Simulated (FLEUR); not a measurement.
# RbCl (Fm-3m) in FLEUR: notebook

One crystal, RbCl, is run at these levels: LDA (Perdew-Zunger), PW91; tasks: single point.

Program: FLEUR MaX-R8.1 (later development tree). These are calculated values, not measurements. Logs are shortened: lines on timing, memory, paths and dates and some standing lists are left out, and cuts for length are marked.

### Step 1. The crystal as given

It takes space group Fm-3m (No. 225, cubic). The conventional cell has a = 6.548 Å, b = 6.548 Å, c = 6.548 Å, α = 90.00°, β = 90.00°, γ = 90.00°. Around Rb (site symmetry m-3m) lie 6 Cl at 3.27 Å. Cl (site symmetry m-3m) is surrounded by 6 Rb at 3.27 Å.

### Step 2. Single point, LDA (Perdew-Zunger), collinear spin, ferromagnetic start

Input file inp.xml:

```xml
<?xml version="1.0" encoding="UTF-8" standalone="no"?>
<fleurInput fleurInputVersion="0.39">
   <comment>
      RbCl                                                                                                
   </comment>
   <calculationSetup>
      <cutoffs Kmax="3.5" Gmax="17.5" GmaxXC="17.5" numbands="0"/>
      <scfLoop itmax="60" minDistance="0.00001" maxIterBroyd="15" imix="Anderson" alpha="0.05" precondParam="0.0" spinf="2.0" sdNocoIR="T"/>
      <coreElectrons ctail="T" frcor="F" kcrel="0" coretail_lmax="0"/>
      <xcFunctional name="pz" relativisticCorrections="F"/>
      <magnetism jspins="2"/>
      <soc l_soc="F" theta="0.0" phi="0.0" spav="F"/>
      <expertModes spex="0" secvar="F"/>
      <geometryOptimization l_f="F" forcealpha="1.0" forcemix="BFGS" epsdisp="0.00001" epsforce="0.00001"/>
      <ldaU l_linMix="F" mixParam="0.05" spinf="1.0"/>
   </calculationSetup>
   <cell>
      <bzIntegration valenceElectrons="16.0" mode="hist" fermiSmearingEnergy="0.00367493">
         <kPointListSelection listName="default-1"/>
         <!-- k-points included here -->
         <xi:include xmlns:xi="http://www.w3.org/2001/XInclude" href="kpts.xml"> </xi:include>
      </bzIntegration>
      <!-- symmetry operations included here -->
      <xi:include xmlns:xi="http://www.w3.org/2001/XInclude" href="sym.xml"> </xi:include>
      <bulkLattice scale="1.0">
         <bravaisMatrix>
            <row-1>    0.0000000000000000     6.1869633319404000     6.1869633319404000</row-1>
            <row-2>    6.1869633319404000     0.0000000000000000     6.1869633319404000</row-2>
            <row-3>    6.1869633319404000     6.1869633319404000     0.0000000000000000</row-3>
         </bravaisMatrix>
      </bulkLattice>
   </cell>
   <atomSpecies>
      <species name="Rubidium (.501" element="Rb" atomicNumber="37">
         <mtSphere radius="2.66" gridPoints="879" logIncrement="0.014"/>
         <atomicCutoffs lmax="9" lnonsphr="7"/>
         <electronConfig flipSpins="F">
            <coreConfig>(1s1/2) (2s1/2) (2p1/2) (2p3/2) (3s1/2) (3p1/2) (3p3/2) (3d3/2) (3d5/2)</coreConfig>
            <valenceConfig>(4s1/2) (4p1/2) (4p3/2) (5s1/2)</valenceConfig>
            <stateOccupation state="(5s1/2)" spinUp="0.7505" spinDown="0.2495"/>
         </electronConfig>
         <energyParameters s="5" p="4" d="4" f="4"/>
         <lo type="SCLO" l="0" n="4" eDeriv="0"/>
         <lo type="HELO" l="1" n="5" eDeriv="0"/>
         <lo type="HELO" l="1" n="5" eDeriv="1"/>
         <lo type="SCLO" l="2" n="4" eDeriv="2"/>
         <lo type="SCLO" l="3" n="4" eDeriv="2"/>
      </species>
      <species name="Chlorine (Cl)" element="Cl" atomicNumber="17">
         <mtSphere radius="2.66" gridPoints="879" logIncrement="0.014"/>
         <atomicCutoffs lmax="9" lnonsphr="7"/>
         <electronConfig flipSpins="F">
            <coreConfig>(1s1/2) (2s1/2) (2p1/2) (2p3/2)</coreConfig>
            <valenceConfig>(3s1/2) (3p1/2) (3p3/2)</valenceConfig>
            <stateOccupation state="(3p1/2)" spinUp="0.833333" spinDown="0.833333"/>
            <stateOccupation state="(3p3/2)" spinUp="1.666667" spinDown="1.666667"/>
         </electronConfig>
         <energyParameters s="3" p="3" d="3" f="4"/>
         <lo type="SCLO" l="0" n="3" eDeriv="2"/>
         <lo type="SCLO" l="1" n="3" eDeriv="2"/>
         <lo type="SCLO" l="2" n="3" eDeriv="2"/>
         <lo type="SCLO" l="3" n="4" eDeriv="2"/>
      </species>
   </atomSpecies>
   <atomGroups>
      <atomGroup species="Rubidium (.501">
         <relPos label="                   1">.0000000000 .0000000000 .0000000000</relPos>
         <force calculate="T" relaxXYZ="TTT"/>
      </atomGroup>
      <atomGroup species="Chlorine (Cl)">
         <relPos label="                   2">1.000/2.000 1.000/2.000 1.000/2.000</relPos>
         <force calculate="T" relaxXYZ="TTT"/>
      </atomGroup>
   </atomGroups>
   <output dos="F" band="F" slice="F">
      <checks vchk="F" cdinf="F"/>
      <bandDOS minEnergy="-.5*Htr" maxEnergy="0.5*Htr" sigma="0.015" storeEVData="T"/>
      <vacuumDOS vacdos="F" integ="F" star="F" nstars="0" locx1="0.0" locy1="0.0" locx2="0.0" locy2="0.0" nstm="0" tworkf="0.0"/>
      <unfoldingBand unfoldBand="F" supercellX="1" supercellY="1" supercellZ="1"/>
      <plotting iplot="0" polar="F">
         <plot TwoD="T" vec1="  1.0  0.0  0.0" vec2="  0.0  1.0  0.0" vec3="  0.0  0.0  1.0" zero="  0.0  0.0  0.0" file="plot"/>
      </plotting>
      <chargeDensitySlicing numkpt="0" minEigenval="0.0" maxEigenval="0.0" nnne="0" pallst="F"/>
      <specialOutput eonly="F"/>
      <moessbauerParams electricFieldGradient="T" isomerShift="T" coreHyperfine="T" valenceHyperfine="T"/>
      <magneticCircularDichroism mcd="F" energyLo="-10.0" energyUp="0.0"/>
   </output>
  <!-- We include the file relax.xml here to enable relaxations (see documentation) -->
  <xi:include xmlns:xi="http://www.w3.org/2001/XInclude" href="relax.xml"> <xi:fallback/> </xi:include>
</fleurInput>
```

Input file crystal.txt:

```
RbCl
&input cartesian=F /
0.0000000000  3.2740000000  3.2740000000
3.2740000000  0.0000000000  3.2740000000
3.2740000000  3.2740000000  0.0000000000
1.8897261246
1.0 1.0 1.0

2
37 0.0000000000  0.0000000000  0.0000000000 : 0.501
17 0.5000000000  0.5000000000  0.5000000000

&kpt div1=7 div2=7 div3=7 gamma=T /
```

Potentials or basis: all-electron, FLAPW.

Launch:

```
$ inpgen -f crystal.txt -profile veryFastHighL
$ # inp.xml edited to the form shown
$ fleur_MPI
```

The program printed:

```text
Welcome to FLEUR        (www.flapw.de)
      MaX-Release 8.1          (www.max-centre.eu)

 ========== k-point set info ==========
 Selected k-point list: default-1
 k-point list type: mesh
 7 x 7 x 7
 Number of k points: 20

 ------------Calculation Setup---------------------------
 Number of MPI-tasks      :            1
 Number of PE/node        :            1
 Number of OMP-threads    :            1
 Most efficient MPI parallelization for:
           1           2           4           5          10          20
 Additional eigenvalue parallelization possible
 Number of basis functions:          418
 Approximate size of matrices (H+S) per k-point:         0.003 GB
 --------------------------------------------------------
 Iteration:     1   Distance:       4.30320804 me/bohr^3
 Iteration:     2   Distance:       3.77060139 me/bohr^3
 Iteration:     3   Distance:       1.48841996 me/bohr^3
 Iteration:     4   Distance:       1.18536936 me/bohr^3
 Iteration:     5   Distance:       0.52095568 me/bohr^3
 Iteration:     6   Distance:       0.25435536 me/bohr^3
 Iteration:     7   Distance:       0.07973596 me/bohr^3
 Iteration:     8   Distance:       0.02989284 me/bohr^3
 Iteration:     9   Distance:       0.02394419 me/bohr^3
 Iteration:    10   Distance:       0.00483659 me/bohr^3
 Iteration:    11   Distance:       0.00158081 me/bohr^3
 Iteration:    12   Distance:       0.00067377 me/bohr^3
 Iteration:    13   Distance:       0.00008280 me/bohr^3
 Iteration:    14   Distance:       0.00001500 me/bohr^3
 Iteration:    15   Distance:       0.00001091 me/bohr^3
 Iteration:    16   Distance:       0.00000960 me/bohr^3

 ********************************************************************
 Run finished successfully
 Stop message:
   all done
 ********************************************************************
```

Run time: 29 s. Hardware: 1 thread of Intel Xeon 6975P-C (Granite Rapids), shared host; peak memory 0.1 GiB.

Results:

```
Free energy                                           : -93560.3497 eV
Band gap on the k mesh                                : 4.59 eV, direct
Net moment                                            : 0.00 μB per cell
Valence electrons inside the program's atomic spheres : Rb 7.47; Cl 6.63 (radii Rb 2.66, Cl 2.66 bohr)
```

Core levels (eV from the Fermi level):
```
atom                                                                                                                           levels
1 Rb  1s1/2 -14996.2, 2s1/2 -1996.2, 2p1/2 -1811.4, 2p3/2 -1750.7, 3s1/2 -288.7, 3p1/2 -222.4, 3p3/2 -213.3, 3d3/2 -96.9, 3d5/2 -95.4
2 Cl                                                                          1s1/2 -2731.9, 2s1/2 -242.0, 2p1/2 -183.1, 2p3/2 -181.4
```

Caveat: an odd mesh through Γ misses points on the zone boundary, where band edges often lie.

### Step 3. Single point, PW91 (atoms moved at random, drawn with an rms of 0.15 Å)

Edit inp.xml of step 2 so:

```diff
@@ -6,7 +6,7 @@
    <calculationSetup>
-      <cutoffs Kmax="3.5" Gmax="17.5" GmaxXC="17.5" numbands="0"/>
+      <cutoffs Kmax="4.5" Gmax="22.5" GmaxXC="22.5" numbands="0"/>
       <scfLoop itmax="60" minDistance="0.00001" maxIterBroyd="15" imix="Anderson" alpha="0.05" precondParam="0.0" spinf="2.0" sdNocoIR="T"/>
       <coreElectrons ctail="T" frcor="F" kcrel="0" coretail_lmax="0"/>
-      <xcFunctional name="pz" relativisticCorrections="F"/>
-      <magnetism jspins="2"/>
+      <xcFunctional name="pw91" relativisticCorrections="F"/>
+      <magnetism jspins="1"/>
       <soc l_soc="F" theta="0.0" phi="0.0" spav="F"/>
@@ -17,3 +17,3 @@
    <cell>
-      <bzIntegration valenceElectrons="16.0" mode="hist" fermiSmearingEnergy="0.00367493">
+      <bzIntegration valenceElectrons="16.0" mode="hist" fermiSmearingEnergy="0.00183747">
          <kPointListSelection listName="default-1"/>
@@ -33,5 +33,5 @@
    <atomSpecies>
-      <species name="Rubidium (.501" element="Rb" atomicNumber="37">
+      <species name="Rubidium (Rb)" element="Rb" atomicNumber="37">
          <mtSphere radius="2.66" gridPoints="879" logIncrement="0.014"/>
-         <atomicCutoffs lmax="9" lnonsphr="7"/>
+         <atomicCutoffs lmax="10" lnonsphr="8"/>
          <electronConfig flipSpins="F">
@@ -39,3 +39,3 @@
             <valenceConfig>(4s1/2) (4p1/2) (4p3/2) (5s1/2)</valenceConfig>
-            <stateOccupation state="(5s1/2)" spinUp="0.7505" spinDown="0.2495"/>
+            <stateOccupation state="(5s1/2)" spinUp="0.500000" spinDown="0.500000"/>
          </electronConfig>
@@ -50,3 +50,3 @@
          <mtSphere radius="2.66" gridPoints="879" logIncrement="0.014"/>
-         <atomicCutoffs lmax="9" lnonsphr="7"/>
+         <atomicCutoffs lmax="10" lnonsphr="8"/>
          <electronConfig flipSpins="F">
@@ -65,4 +65,4 @@
    <atomGroups>
-      <atomGroup species="Rubidium (.501">
-         <relPos label="                   1">.0000000000 .0000000000 .0000000000</relPos>
+      <atomGroup species="Rubidium (Rb)">
+         <relPos label="                   1">.0057320000 .0225610000 -.0139280000</relPos>
          <force calculate="T" relaxXYZ="TTT"/>
@@ -70,3 +70,3 @@
       <atomGroup species="Chlorine (Cl)">
-         <relPos label="                   2">1.000/2.000 1.000/2.000 1.000/2.000</relPos>
+         <relPos label="                   2">.4864120000 .4992090000 .4886870000</relPos>
          <force calculate="T" relaxXYZ="TTT"/>
```

Input file crystal.txt:

```
RbCl
&input cartesian=F /
0.0000000000  3.2740000000  3.2740000000
3.2740000000  0.0000000000  3.2740000000
3.2740000000  3.2740000000  0.0000000000
1.8897261246
1.0 1.0 1.0

2
37 0.0057320000  0.0225610000  -0.0139280000
17 0.4864120000  0.4992090000  0.4886870000

&kpt div1=5 div2=5 div3=5 gamma=T /
```

Potentials or basis: all-electron, FLAPW.

Launch:

```
$ inpgen -f crystal.txt -profile moderate
$ # inp.xml edited to the form shown
$ fleur_MPI
```

Wall time 5 min (1 thread of Intel Xeon 6975P-C (Granite Rapids), shared host); peak memory 0.4 GiB.

The run converged. Its results:

```yaml
Free_energy: -93713.1117 eV
Band_gap_on_the_k_mesh: 5.08 eV, direct
Valence_electrons_inside_the_program's_atomic_spheres: Rb 7.49; Cl 6.68 (radii Rb 2.66, Cl 2.66 bohr)
```

Levels at points of the mesh, in eV from the valence-band top:
```csv
k point,band 5,band 6,band 7,band 8,band 9,band 10,band 11,band 12
"(0.00, 0.00, 0.00)",-7.93,0.00,0.00,0.00,5.08,8.02,8.04,8.07
```

Core levels (eV from the Fermi level):
```
atom                                                                                                                           levels
1 Rb  1s1/2 -15022.4, 2s1/2 -1999.4, 2p1/2 -1813.0, 2p3/2 -1752.1, 3s1/2 -289.7, 3p1/2 -222.9, 3p3/2 -213.8, 3d3/2 -96.8, 3d5/2 -95.3
2 Cl                                                                          1s1/2 -2742.2, 2s1/2 -243.0, 2p1/2 -183.2, 2p3/2 -181.5
```
